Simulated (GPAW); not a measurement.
# SiC (Moissanite 3C) (F-43m) in GPAW: notebook

One crystal, SiC (Moissanite 3C), is run at these levels: PBE, PBE+D3(BJ), PBE+D4, PBEsol+D3(BJ); tasks: single point, relaxation of cell and atoms.

All numbers are computed with GPAW 26.7.0; they aren't measurements. Logs are shortened: lines on timing, memory, paths and dates and some standing lists are left out, and cuts for length are marked. The log counts tension as positive stress, the text compression.

**What was measured.**

“Insight into the structural, elastic and electronic properties of a new orthorhombic 6O-SiC polytype”, 2020, pmc:7200658 quotes, for a bulk crystal of SiC: band gap 2.4 eV (indirect).

The results are compared with them further down.

### Step 1. Starting point

It takes space group F-43m (No. 216, cubic). Conventional cell: a = 4.358 Å, b = 4.358 Å, c = 4.358 Å, α = 90.00°, β = 90.00°, γ = 90.00°. Si (site symmetry -43m) has 4 C at 1.89 Å as nearest neighbours. C (site symmetry -43m) is surrounded by 4 Si at 1.89 Å.

### Step 2. Single point, PBE

run.py

```python
from ase.dft.bandgap import bandgap
from ase.io import read, write
from ase.units import GPa
from gpaw import GPAW, PW

atoms = read('POSCAR')

calc = GPAW(mode=PW(800),
            xc='PBE',
            kpts={'size': (10, 10, 10), 'gamma': True},
            occupations={'name': 'methfessel-paxton', 'order': 0, 'width': 0.027000000000000003},
            nbands=11,
            convergence={'density': 1e-05, 'energy': 1e-05},
            maxiter=150,
            txt='gpaw.txt')
atoms.calc = calc
energy = atoms.get_potential_energy()
forces = atoms.get_forces()
stress = atoms.get_stress()
calc.write('gs.gpw')
write('result.traj', atoms)
print(f'Energy: {energy:.6f} eV')
print('Forces (eV/A):')
print(forces.round(4))
print('Stress (GPa):', (stress / GPa).round(3))
print('Fermi level:', round(calc.get_fermi_level(), 4), 'eV')
print(f'Gap: {bandgap(calc)[0]:.4f} eV, direct: {bandgap(calc, direct=True)[0]:.4f} eV')
```

POSCAR

```
SiC
1.0
    0.0000000000      2.1790000000      2.1790000000
    2.1790000000      0.0000000000      2.1790000000
    2.1790000000      2.1790000000      0.0000000000
Si C
1 1
Direct
    0.0000000000      0.0000000000      0.0000000000
    0.7500000000      0.7500000000      0.7500000000
```

Potentials or basis: GPAW PAW data sets (gpaw-data 1.2.1), pw.

The run is started by

```
> OMP_NUM_THREADS=1 python run.py
```

gpaw.txt:

```text
__  _  _
 | _ |_)|_||  |
 |__||  | ||/\| - 26.7.0

Input parameters:
  mode=PW(ecut=800.0),
  convergence={'density': 1e-05, 'energy': 1e-05},
  kpts=MonkhorstPack(size=(10, 10, 10), gamma=True),
  maxiter=150,
  nbands=11,
  occupations=Occupations(name='methfessel-paxton', order=0, width=0.027000000000000003),
  xc=XC(name='PBE')

Diagonalizing LCAO Hamiltonian
Converting LCAO to pw mode

                 C

       Si

Atoms  # Å, Bohr magnetons
|   | symbol |        x |        y |        z |    initial magnetic moments |
|---|--------|----------|----------|----------|-----------------------------|
| 0 |     Si | 0.000000 | 0.000000 | 0.000000 | ( 0.0000,  0.0000,  0.0000) |
| 1 |      C | 3.268500 | 3.268500 | 3.268500 | ( 0.0000,  0.0000,  0.0000) |

Unit cell  # Å
| periodic |        x |        y |        z |  lengths |    angles |
|----------|----------|----------|----------|----------|-----------|
|      yes | 0.000000 | 2.179000 | 2.179000 | 3.081571 | 60.000000 |
|      yes | 2.179000 | 0.000000 | 2.179000 | 3.081571 | 60.000000 |
|      yes | 2.179000 | 2.179000 | 0.000000 | 3.081571 | 60.000000 |

Number of symmetries: 24
Symmetry operations  # r_c * U_cc + t_c -> r_c
|    | kind |            matrix            |
|----|------|------------------------------|
|  0 |  E   |  1, 0, 0,  0, 1, 0,  0, 0, 1 |
|  1 |  σ   |  1, 0, 0,  0, 0, 1,  0, 1, 0 |
|  2 |  σ   |  1, 0,-1,  0, 1,-1,  0, 0,-1 |
|  3 |  C3  |  1, 0,-1,  0, 0,-1,  0, 1,-1 |
|  4 |  C3  |  1,-1, 0,  0,-1, 1,  0,-1, 0 |
|  5 |  σ   |  1,-1, 0,  0,-1, 0,  0,-1, 1 |
|  6 |  σ   |  0, 1, 0,  1, 0, 0,  0, 0, 1 |
|  7 |  C3  |  0, 1, 0,  0, 0, 1,  1, 0, 0 |
|  8 |  C2  |  0, 1,-1,  1, 0,-1,  0, 0,-1 |
|  9 |  S4  |  0, 1,-1,  0, 0,-1,  1, 0,-1 |
| 10 |  C3  |  0, 0, 1,  1, 0, 0,  0, 1, 0 |
| 11 |  σ   |  0, 0, 1,  0, 1, 0,  1, 0, 0 |
| 12 |  S4  |  0, 0,-1,  1, 0,-1,  0, 1,-1 |
| 13 |  C3  |  0, 0,-1,  0, 1,-1,  1, 0,-1 |
| 14 |  S4  |  0,-1, 1,  1,-1, 0,  0,-1, 0 |
| 15 |  C2  |  0,-1, 1,  0,-1, 0,  1,-1, 0 |
| 16 |  C3  |  0,-1, 0,  1,-1, 0,  0,-1, 1 |
| 17 |  S4  |  0,-1, 0,  0,-1, 1,  1,-1, 0 |
| 18 |  S4  | -1, 1, 0, -1, 0, 1, -1, 0, 0 |
| 19 |  C3  | -1, 1, 0, -1, 0, 0, -1, 0, 1 |
| 20 |  C3  | -1, 0, 1, -1, 1, 0, -1, 0, 0 |
| 21 |  S4  | -1, 0, 1, -1, 0, 0, -1, 1, 0 |
| 22 |  σ   | -1, 0, 0, -1, 1, 0, -1, 0, 1 |
| 23 |  C2  | -1, 0, 0, -1, 0, 1, -1, 1, 0 |

BZ-sampling:
  Number of BZ points: 1000
  Number of IBZ points: 47

  Monkhorst-Pack size: [10, 10, 10]
  Monkhorst-Pack shift: [0.05, 0.05, 0.05]

K-points  # in reciprocal-cell coordinates
|     |                                coordinates |     weight |
|-----|--------------------------------------------|------------|
|   0 | (  0.00000000,   0.00000000,   0.00000000) | 0.00100000 |
|   1 | (  0.10000000,   0.10000000,   0.00000000) | 0.00600000 |
|   2 | (  0.10000000,   0.10000000,   0.10000000) | 0.00800000 |
|   3 | (  0.20000000,   0.10000000,   0.10000000) | 0.01200000 |
|   4 | (  0.20000000,   0.20000000,   0.00000000) | 0.00600000 |
|   5 | (  0.20000000,   0.20000000,   0.10000000) | 0.02400000 |
|   6 | (  0.20000000,   0.20000000,   0.20000000) | 0.00800000 |
|   7 | (  0.30000000,   0.20000000,   0.10000000) | 0.02400000 |
|   8 | (  0.30000000,   0.20000000,   0.20000000) | 0.02400000 |
|   9 | (  0.30000000,   0.30000000,   0.00000000) | 0.00600000 |
| ... |                                            |            |
|  46 | (  0.50000000,   0.50000000,   0.50000000) | 0.00400000 |

Plane wave coefficients: 1090
Cutoff: 800.0 eV

Spin-components: 1 (collinear spins)
Bands:           11
Projectors:      10
Spin-degeneracy: 2
Datatype:        complex128

Parallelization:
  kpt:    1
  domain: 1
  band:   1

Density:
  Valence electrons: 8.0
  Components: 1
  Grid points: [21 21 21]
  Charge: 0.0  # |e|

Potential:
  Grid points: [21 21 21]

species:
  Si:
    name:    Silicon
    Z:       14.0
    valence: 4
    core:    10
    charge:  0.0  # [|e|]
    compensation charges:
      type: gauss
      rc: 0.33  # [Å]
      lmax: 2
    cutoffs:
      filter: 1.86  # [Å]
      core: 2.06  # [Å]
    projectors
    | kind |    occ | energy [eV] | rcut [Å] |
    |------|--------|-------------|----------|
    |   3s |  2.000 |     -10.812 |    1.058 |
    |   3p |  2.000 |      -4.081 |    1.058 |
    |    s |        |      16.399 |    1.058 |
    |    p |        |      23.130 |    1.058 |
    |    d |        |       0.000 |    1.058 |

    Using partial waves for Si as LCAO basis

  C:
    name:    Carbon
    Z:       6.0
    valence: 4
    core:    2
    charge:  0.0  # [|e|]
    compensation charges:
      type: gauss
      rc: 0.20  # [Å]
      lmax: 2
    cutoffs:
      filter: 1.14  # [Å]
      core: 1.14  # [Å]
    projectors
    | kind |    occ | energy [eV] | rcut [Å] |
    |------|--------|-------------|----------|
    |   2s |  2.000 |     -13.751 |    0.635 |
    |   2p |  2.000 |      -5.284 |    0.635 |
    |    s |        |      13.461 |    0.635 |
    |    p |        |      21.927 |    0.635 |
    |    d |        |       0.000 |    0.635 |

    Using partial waves for C as LCAO basis

Reference energy: -8913.972366  # eV

eigensolver:
  PPCG
  Converge bands: occupied
  niter=2

density mixing:
  MSR1-Mixer
  Pratt-step length: 0.05
  Maximum mixing coefficient: 0.75
  Old densities: 10
  SVD Regularization: 0.005
  Good broyden scale: 1.0
  Trust region scale: 1.0
  Backstep threshold: 4.0
  History deletion threshold: 6.0
  Fourier metric: weight=20.0, sigma=0.015

occupation numbers:
  Methfessel-Paxton:
    width: 0.0270  # eV
    order: 0

poisson solver:
  ecut: 6400.0  # eV

xc functional:
  name: PBE with 2 nearest neighbor stencil

convergence criteria:
[... 6 lines left out ...]
|iter     | |      energy | eigst |  dens |
|---------|-|-------------|-------|-------|
|iter:   1| |  -16.600380 | -0.14 |       |
|iter:   2| |  -16.224167 | -2.40 | -0.56 |
|iter:   3| |  -14.971365 | -0.86 | -0.61 |
|iter:   4| |  -14.976867 | -2.91 | -1.32 |
|iter:   5| |  -14.980123 | -3.44 | -1.68 |
|iter:   6| |  -14.980190 | -5.39 | -2.69 |
|iter:   7| |  -14.980196c| -6.57 | -3.26 |
|iter:   8| |  -14.980196c| -8.21c| -4.13 |
|iter:   9| |  -14.980196c| -8.47c| -5.07c|

Converged in 9 steps
Energy contributions relative to reference atoms: (reference = -8913.972366)

Energy contributions:
  Kinetic:          16.218554
  Coulomb:         -13.664417
  Zero:             -0.014558
  External:          0.000000
  Xc:              -17.519776
  Entropy:          -0.000000
  Spinorbit:         0.000000
  ----------------------------
  Free energy:     -14.980196
  Extrapolated:    -14.980196

dipole moment: (-8.058132, -8.058132, -8.058132)  # |e|*Ang

Fermi level: 9.428
Eigenvalues  # (at kpt = [0.000, 0.000, 0.000])
| band index |      eig [eV] | occ [0-2] |
|------------|---------------|-----------|
|          0 |        -7.165 |     2.000 |
|          1 |         8.249 |     2.000 |
|          2 |         8.249 |     2.000 |
|          3 |         8.249 |     2.000 |
|          4 |        14.507 |     0.000 |
|          5 |        15.550 |     0.000 |
|          6 |        15.550 |     0.000 |
|          7 |        15.550 |     0.000 |
|          8 |        22.761 |     0.000 |
|          9 |        22.762 |     0.000 |
|         10 |        24.741 |     0.000 |

Gap: 1.349 eV
Transition (v -> c):
  (s=0, k=0, n=3, [0.00, 0.00, 0.00]) -> (s=0, k=41, n=4, [0.50, 0.50, 0.00])
Direct/indirect transitions are different
Direct gap: 4.542 eV
Transition at: (s=0, k=41, n=3, [0.50, 0.50, 0.00])

Forces  # eV/Ang
|        x |        y |       z |
|----------|----------|---------|
|  0.00000 | -0.00000 | 0.00000 |  # Si   0
| -0.00000 |  0.00000 | 0.00000 |  # C    1

Stress tensor  # eV/Ang^3
|         x |         y |         z |
|-----------|-----------|-----------|
| -0.028154 |  0.000000 |  0.000000 |
|  0.000000 | -0.028154 | -0.000000 |
|  0.000000 | -0.000000 | -0.028154 |

# Writing to gs.gpw (mode='')
```

stdout:

```text
Energy: -14.980196 eV
Forces (eV/A):
[[ 0. -0.  0.]
 [-0.  0.  0.]]
Stress (GPa): [-4.511 -4.511 -4.511 -0.     0.     0.   ]
Fermi level: 9.4281 eV
Gap: 1.3494 eV, direct: 4.5417 eV
```

Wall time 9.6 s (1 thread of Intel Xeon Platinum 8488C (Sapphire Rapids), shared host); peak memory 0.15 GiB.

Results:

- Free energy: -14.9802 eV
- Pressure: 4.5 GPa
- Band gap on the k mesh: 1.35 eV, indirect (least direct gap 4.54 eV)

Levels at points of the mesh, in eV from the valence-band top:
| k point | band 1 | band 2 | band 3 | band 4 | band 5 | band 6 | band 7 |
| --- | --- | --- | --- | --- | --- | --- | --- |
| (0.00, 0.00, 0.00) | -15.41 | 0.00 | 0.00 | 0.00 | 6.26 | 7.30 | 7.30 |
| (0.50, 0.50, 0.00) | -10.40 | -7.80 | -3.19 | -3.19 | 1.35 | 4.31 | 14.03 |
| (0.50, 0.50, 0.50) | -11.85 | -8.55 | -1.05 | -1.05 | 5.43 | 7.22 | 7.22 |

### Step 3. Single point, PBE

run.py, as its differences from that of step 2:

```diff
@@ -5,3 +5,3 @@
 
-atoms = read('POSCAR')
+atoms = read('SiC.xyz')
 
@@ -10,3 +10,3 @@
             kpts={'size': (10, 10, 10), 'gamma': True},
-            occupations={'name': 'methfessel-paxton', 'order': 0, 'width': 0.027000000000000003},
+            occupations={'name': 'methfessel-paxton', 'order': 0, 'width': 0.028000000000000004},
             nbands=11,
```

SiC.xyz

```xyz
2
Lattice="0.0000000000 2.1790000000 2.1790000000 2.1790000000 0.0000000000 2.1790000000 2.1790000000 2.1790000000 0.0000000000" Properties=species:S:1:pos:R:3 pbc="T T T"
Si     0.0000000000      0.0000000000      0.0000000000
C      3.2685000000      3.2685000000      3.2685000000
```

Potentials or basis: GPAW PAW data sets (gpaw-data 1.2.1), pw.

The run is started by

```
> OMP_NUM_THREADS=1 python run.py
```

It took 9.6 s on 1 thread of Intel Xeon Platinum 8488C (Sapphire Rapids), shared host; peak memory 0.15 GiB.

Results (log left out):

```
Free energy            : -14.9802 eV
Pressure               : 4.5 GPa
Band gap on the k mesh : 1.35 eV, indirect (least direct gap 4.54 eV)
```

Levels at points of the mesh, in eV from the valence-band top:
```
           k point  band 1  band 2  band 3  band 4  band 5  band 6  band 7
(0.00, 0.00, 0.00)  -15.41    0.00    0.00    0.00    6.26    7.30    7.30
(0.50, 0.50, 0.00)  -10.40   -7.80   -3.19   -3.19    1.35    4.31   14.03
(0.50, 0.50, 0.50)  -11.85   -8.55   -1.05   -1.05    5.43    7.22    7.22
```

### Step 4. Relaxation of cell and atoms, PBE+D3(BJ)

run.py

```python
from ase.calculators.mixing import SumCalculator
from ase.filters import FrechetCellFilter
from ase.io import read, write
from ase.optimize import BFGS
from dftd3.ase import DFTD3
from gpaw import GPAW, PW

atoms = read('POSCAR')

calc = GPAW(mode=PW(800),
            xc='PBE',
            kpts={'size': (10, 10, 10), 'gamma': True},
            occupations={'name': 'fermi-dirac', 'width': 0.05},
            nbands=11,
            convergence={'density': 1e-05, 'forces': 0.0001},
            maxiter=150,
            txt='gpaw.txt')
atoms.calc = SumCalculator([calc, DFTD3(method='pbe', damping='d3bj')])
opt = BFGS(FrechetCellFilter(atoms), trajectory='relax.traj', logfile='-')
done = opt.run(fmax=0.01, steps=40)
calc.write('gs.gpw')
write('result.traj', atoms)
print('Converged:', done)
print('Cell:', atoms.cell.cellpar().round(4))
print('Volume:', round(atoms.get_volume(), 4))
print(atoms.get_scaled_positions().round(5))
```

POSCAR is that of step 2.

The run is started by

```
> OMP_NUM_THREADS=1 python run.py
```

It took 10 s on 1 thread of Intel Xeon Platinum 8488C (Sapphire Rapids), shared host; peak memory 0.15 GiB.

Results (log left out):

| Item | Value |
| --- | --- |
| Free energy | -15.5820 eV |
| Pressure after relaxing | -0.1 GPa |
| Band gap on the k mesh | 1.35 eV, indirect (least direct gap 4.54 eV) |
| Dispersion energy per atom | -0.301 eV |

Final structure:
```
CELL_PARAMETERS angstrom
0.00000 2.17900 2.17900
2.17900 0.00000 2.17900
2.17900 2.17900 0.00000
ATOMIC_POSITIONS crystal
Si 0.00000 0.00000 0.00000
C 0.75000 0.75000 0.75000
```

Levels at points of the mesh, in eV from the valence-band top:
```tsv
k point	band 1	band 2	band 3	band 4	band 5	band 6	band 7
(0.00, 0.00, 0.00)	-15.41	0.00	0.00	0.00	6.26	7.30	7.30
(0.50, 0.50, 0.00)	-10.40	-7.80	-3.19	-3.19	1.35	4.31	14.03
(0.50, 0.50, 0.50)	-11.85	-8.55	-1.05	-1.05	5.43	7.22	7.22
```

Caveat: the relaxation stopped at its first step, so nothing moved; the real-space grid changes only in steps as the cell moves.

(Continued in part 2 of 2.)
